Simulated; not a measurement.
A plane-wave DFT run (scalar-relativistic PAW potentials unless the input names others): input and command.

```yaml
crystal:
  lattice:
    - [2.82439088, 0.0, 0.0]
    - [0.0, 2.82439088, 0.0]
    - [0.0, 0.0, 3.5667567]
  atoms:
    - { symbol: Zn, position: [0.5, 0.5, 0.5] }
    - { symbol: Pt, position: [0.0, 0.0, 0.0] }
basis:
  ecutwfc: 420
kpoints:
  mp_grid: { grid: [11, 11, 10] }
hamiltonian:
  xc: pbesol
  dispersion: d4
scf:
  occupations: { method: gaussian, width: 0.1 }
  lower_state_search: standard
output:
  forces: true
  eigenvalues: true
  stress: true
```

```bash
dft run input.yaml --threads 1 --pin off --max-ram 1331MiB --backend cpu --events-out ev --progress --plain --runs-dir out
```

Abridged log:
```
Basis set: ecut = 420 eV, 543 PW (Γ), exchange–correlation on 40×40×48 points (8 copies of the dense FFT grid, shifted against one another)
Bands: 19, of which v1, the nominal top of the filled ones, is band 15 counted from 1 (14 counted from 0)
Symmetry: 16 space group operations
k-points: 126 of 1210
SCF iter   1: F=—  HF=-15666.529933 eV  |F-HF|=—  |Δ(HF+E_count)|=         —  Δρ=9.80e-3  dr2=2.79e-2  ethr=1.77e-3  ⟨swp⟩=4.9  Hψ=10189  notcnv=0
SCF iter   2: F=—  HF=-15666.526587 eV  |F-HF|=—  |Δ(HF+E_count)|=   3.35e-3  Δρ=5.54e-3  dr2=1.24e-2  ethr=9.29e-5  ⟨swp⟩=1.2  Hψ=3664  notcnv=0
SCF iter   3: F=—  HF=-15666.524438 eV  |F-HF|=—  |Δ(HF+E_count)|=   2.15e-3  Δρ=2.97e-3  dr2=1.61e-3  ethr=4.15e-5  ⟨swp⟩=2.3  Hψ=3530  notcnv=0
SCF iter   4: F=—  HF=-15666.523669 eV  |F-HF|=—  |Δ(HF+E_count)|=   7.69e-4  Δρ=4.52e-4  dr2=2.53e-5  ethr=5.36e-6  ⟨swp⟩=2.0  Hψ=3595  notcnv=0
SCF iter   5: F=—  HF=-15666.523659 eV  |F-HF|=—  |Δ(HF+E_count)|=   9.56e-6  Δρ=6.21e-5  dr2=8.09e-7  ethr=8.42e-8  ⟨swp⟩=2.5  Hψ=4536  notcnv=0
SCF iter   6: F=-15666.523659 eV  HF=-15666.523659 eV  |F-HF|=8.36e-9  |Δ(HF+E_count)|=   1.14e-9  Δρ=1.19e-5  dr2=2.05e-8  ethr=3.33e-10  ⟨swp⟩=5.3  Hψ=10602  notcnv=0
SCF 1 converged in 6 iterations: F = -15666.523659 eV  dr2 = 2.05e-8
SCF converged after 6 iterations
Free energy (F): -15666.523659 eV
Harris-Foulkes:  -15666.523659 eV  (|F-HF|=8.36e-9)
Internal energy: -15666.521831 eV  (E = F + TS)
E sigma→0 (E₀):  -15666.522745 eV
Entropy (-TS):   -0.001828 eV (-0.914 meV/atom)
Fermi energy:    18.044242 eV
  E_disp       = -0.665041  (pairwise vdW)
--- Forces (eV/Å), atoms counted from 1 ---
  atom   1  Zn     0.00000000     0.00000000     0.00000000
  atom   2  Pt     0.00000000     0.00000000     0.00000000
--- Stress (GPa, compression-positive) ---
       -6.325671       0.000000       0.000000
        0.000000      -6.325671       0.000000
        0.000000       0.000000      -8.421514
  P = ⅓ Tr σ = -7.0243 GPa (-70.243 kbar)
```

Apart from outputs and empty bands, the input differs from a reference run on usual settings in scf.lower_state_search: not typed → "standard"; kpoints.mp_grid.grid: [14, 14, 12] → [11, 11, 10]; hamiltonian.dispersion: not typed → "d4". The reference, at the same geometry (not necessarily relaxed), gave pressure -3.51 GPa, largest force 0.000 eV/Å, no gap on the mesh. This run converged in 6 SCF iterations (reference: 6) with an energy at zero smearing 334 meV/atom below the reference's (the Hamiltonian itself differs), pressure -7.02 GPa, largest force 0.000 eV/Å, no gap on the mesh. Its k mesh is looser than usual. The Hamiltonian differs as well, so the change in the result can't be put down to that alone.

Of two timed runs behind this (inputs of 2 atoms), the shorter took 7.4 s of wall time and the longer 14 s, on one thread (processor not recorded). For example: PBEsol single point, 14 s. The program was a development build.
